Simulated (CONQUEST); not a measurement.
Crystal: Ti2AlC.

```
Ti Al C
1.0
     3.05745    0.00000    0.00000
     0.00000    5.29566    0.00000
     0.00000    0.00000   13.68598
Ti Al C
8 4 4
Direct
  0.00000 0.66667 0.58401
  0.50000 0.16667 0.58401
  0.00000 0.33333 0.08401
  0.50000 0.83333 0.08401
  0.00000 0.33333 0.41599
  0.50000 0.83333 0.41599
  0.00000 0.66667 0.91599
  0.50000 0.16667 0.91599
  0.00000 0.33333 0.75000
  0.50000 0.83333 0.75000
  0.00000 0.66667 0.25000
  0.50000 0.16667 0.25000
  0.00000 0.00000 0.50000
  0.50000 0.50000 0.50000
  0.00000 0.00000 0.00000
  0.50000 0.50000 0.00000
```

The cell comes from a database or a generator and needn't be the stable form of this composition.

- Program: CONQUEST 1.3
- Task: single point
- Functional: PBE
- Potentials or basis: PseudoDojo NC PBE, DZP, grid cutoff 150 Ha
- k mesh: 9 × 5 × 2
- Occupations: fermi-dirac, width 0.05 eV
- Spin: no spin polarisation

On this cell: pressure 2.9 GPa; largest force 0.051 eV/Å; band gap on the k mesh none (metal or under the smearing width).

The same run follows on a disturbed copy (atoms moved at random, drawn with an rms of 0.05 Å):

```
CELL_PARAMETERS angstrom
3.05745 0.00000 0.00000
0.00000 5.29566 0.00000
0.00000 0.00000 13.68598
ATOMIC_POSITIONS crystal
Ti 0.48227 0.16093 0.58694
Ti 0.98227 0.66093 0.58694
Ti 0.49432 0.83127 0.08341
Ti 0.99432 0.33127 0.08341
Ti 0.00613 0.33198 0.41665
Ti 0.50613 0.83198 0.41665
Ti 0.00780 0.67040 0.91474
Ti 0.50780 0.17040 0.91474
Al 0.00446 0.33655 0.75271
Al 0.50446 0.83655 0.75271
Al 0.00043 0.68193 0.25002
Al 0.50043 0.18193 0.25002
C 0.49179 0.50651 0.49974
C 0.99179 0.00651 0.49974
C 0.00750 0.99832 0.99743
C 0.50750 0.49832 0.99743
```

Q: What does the disturbed cell give?

A: The energy (extrapolated to zero smearing) moves by +11.1 meV/atom; pressure 2.7 GPa; largest force 0.908 eV/Å; band gap on the k mesh none (metal or under the smearing width).

Forces in eV/Å, atoms in the order of the input:
```
Ti   0.425  0.556 -0.481
Ti   0.425  0.556 -0.481
Ti   0.405  0.146 -0.231
Ti   0.405  0.146 -0.231
Ti  -0.475  0.407  0.095
Ti  -0.475  0.407  0.095
Ti  -0.100 -0.306  0.166
Ti  -0.100 -0.306  0.166
Al  -0.058 -0.045 -0.275
Al  -0.058 -0.045 -0.275
Al  -0.002 -0.199 -0.031
Al  -0.002 -0.199 -0.031
C    0.135 -0.819  0.369
C    0.135 -0.819  0.369
C   -0.326  0.259  0.370
C   -0.326  0.259  0.370
```

Stress tensor (GPa, compression positive):
```
2.59 0.00 1.34
0.00 2.60 0.57
1.34 0.57 2.84
```

Caveats: the box holds several primitive cells, so bands are folded and the points are those of the box's own zone; the basis of atomic orbitals isn't converged, which shifts pressures, moduli and gaps.

Cost: two timed runs behind this (PBE single point) took 12 min of wall time each, on one thread of Intel Xeon Platinum 8488C (Sapphire Rapids). Launch command: `OMP_NUM_THREADS=1 Conquest`. The hosts were shared with other jobs.
